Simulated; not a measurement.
An input (plane waves, PAW) for Mg₂Ge that has something wrong with it:

```yaml
crystal:
  lattice:
    - [0.0, 3.2108253369, 3.2108253369]
    - [3.2108253369, 0.0, 3.2108253369]
    - [3.2108253369, 3.2108253369, 0.0]
  atoms:
    - { symbol: Mg, position: [0.25, 0.25, 0.25] }
    - { symbol: Mg, position: [0.75, 0.75, 0.75] }
    - { symbol: Ge, position: [0.0, 0.0, 0.0] }
basis:
  ecutwfc: 420
  ecutrho_ratio: 4
kpoints:
  mp_grid: { grid: [10, 10, 10] }
hamiltonian:
  xc: pbe
  hubbard: { sites: [{ species: Mg, l: f, u_eff: 4.0 }] }
scf:
  occupations: { method: gaussian, width: 0.05 }
  max_iter: 80
output:
  forces: true
  stress: true
```

Launched as:
```sh
dft run input.yaml --threads 2 --pin off --max-ram 2662MiB --backend cpu --events-out ev --progress --plain --runs-dir out
```

Task: What is wrong with it?

Result: A U on a shell that isn't there. Against the sound input: hamiltonian.hubbard: {"sites": [{"species": "Mg", "l": "f", "u_eff": 4.0}]} (the cap on iterations is only a precaution).

What the program printed:

```
Error: inconsistent input (hamiltonian.hubbard.sites[].l, hamiltonian.hubbard.sites[].shell): the file of Mg doesn't list 4f, and it can't be added: PBE doesn't bind the shell 4f of the free atom, whose level lies at +1.07 eV. Type an atom or ion with it (hamiltonian.pseudopotentials.projection_atoms), take another file or name another shell
```

The input was refused before any iteration. It ran for 0.06 s on 2 threads of Arm Neoverse V2, with other jobs on the host, peak memory 0.075 GiB. The run before the change (PBE, 420 eV, 10×10×10 mesh) gave:

```tsv
run	P (GPa)	gap on the mesh (eV)	cell moment (μB)	largest force component (eV/Å)
sound	0.0	0.17	–	0.000
```

The chain of runs began from a cell as deposited in COD, expanded in volume. Of that entry: the entry's cell lengths or inner coordinates differ somewhat from later room-temperature determinations.
